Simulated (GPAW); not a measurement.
CaF2 (Fluorite), 3 atoms in the cell. It takes space group Fm-3m (No. 225, cubic). The conventional cell has a = 5.462 Å, b = 5.462 Å, c = 5.462 Å, α = 90.00°, β = 90.00°, γ = 90.00°. Around Ca (site symmetry m-3m) lie 8 F at 2.37 Å. Around F (site symmetry -43m) lie 4 Ca at 2.37 Å. 

```yaml
Program: GPAW 26.7.0
Task: relaxation of cell and atoms
Functional: PBEsol
Potentials_or_basis: PAW data sets generated in the run's folder for this functional
Cutoff: 800 eV
Basis: pw
k_mesh: 8 × 8 × 8
Occupations: fermi-dirac, width 0.05 eV
Spin: no spin polarisation
Target_pressure: 30 GPa
Maxiter: 150
Optimizer: BFGS
Fmax: 0.02 eV/Å
Max_steps: 60
Target_pressure: 30 GPa
Convergence: density=1e-05 forces=0.0001
```

Potentials or basis: PAW data sets generated in the run's folder for this functional, pw.

The run is started by

```bash
$ gpaw-setup -f PBEsol Ca F
$ OMP_NUM_THREADS=1 python run.py
```

Hardware: 1 thread of Arm Neoverse V1 (shared host).

Problem. Estimate the wall time of this run.

Solution. Run time: 75 s on 1 thread of Arm Neoverse V1, on a shared host, peak memory 0.19 GiB. Counts: scf iterations 30, plane waves 2120, bands 22, k points 29, ion steps 3.
